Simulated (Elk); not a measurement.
## Deep levels in ErGa

```
CELL_PARAMETERS angstrom
2.14379 -5.33431 0.00000
2.14379 5.33431 0.00000
0.00000 0.00000 4.00428
ATOMIC_POSITIONS crystal
Er 0.86151 0.13849 0.75000
Er 0.13849 0.86151 0.25000
Ga 0.57672 0.42328 0.75000
Ga 0.42328 0.57672 0.25000
```

Atoms are numbered in the order listed.

The conventional cell has a = 4.288 Å, b = 10.669 Å, c = 4.004 Å, α = 90.00°, β = 90.00°, γ = 90.00°. Around Er (atom 1) lie 7 Ga at 3.01 to 3.14 Å. Ga (atom 3) has 2 Ga at 2.59 Å as nearest neighbours.

The cell is the one relaxed in the Materials Project (mp-1018077), not relaxed further here; entries there can be hypothetical.

Where the f shell is localised, expect the real compound to differ from this run without U.

Runs of this kind can end on a higher state of the open shell or of the magnetic order, so this needn't be the ground state of the method.

The calculation used DFT, PBE, all-electron APW+lo, Dirac cores, scalar-relativistic bands in Elk 11.2.3 with local patches.

Sampling and basis: a Γ-centred 8×8×8 k mesh, Fermi–Dirac smearing of 0.0816 eV, R·Kmax = 8 on the mean sphere radius, lmax = 10, spin-polarised from start moments Er1 up, Er2 up, ending with a cell moment of 5.36 μB; no run of a second program bears this one out, and levels, gaps and moments can depend on Elk's basis and start.

Levels are Kohn–Sham eigenvalues in eV below the Fermi level. Cores are solved by the Dirac equation on point nuclei, without Breit or QED terms; the bands are scalar-relativistic. These are initial-state values: measured binding energies are usually larger (except deep s levels of the heaviest atoms), while splittings and shifts carry over better.

Ga3 (sphere radius 2.25 bohr, 29.46 e inside): 1s 10221.8, 2s 1256.72, 2p1/2 1111.86, 2p3/2 1084.20, 3s 142.93, 3p1/2 96.12, 3p3/2 92.49

Q: List the core levels of Er1.

A: 1s 57308.0, 2s 9621.0, 2p1/2 9162.9, 2p3/2 8245.9, 3s 2155.1, 3p1/2 1954.30, 3p3/2 1761.71, 3d3/2 1418.60, 3d5/2 1376.52, 4s 424.24, 4p1/2 343.98, 4p3/2 300.57, 4d3/2 168.55, 4d5/2 160.65.

Q: What are the spin–orbit splittings of the core shells of Er1?

A: 2p 917.0 eV, 3p 192.6 eV, 3d 42.1 eV, 4p 43.4 eV, 4d 7.9 eV.

The Elk run behind this (4 atoms in its input) took 65 min of wall time on one thread (processor not recorded).
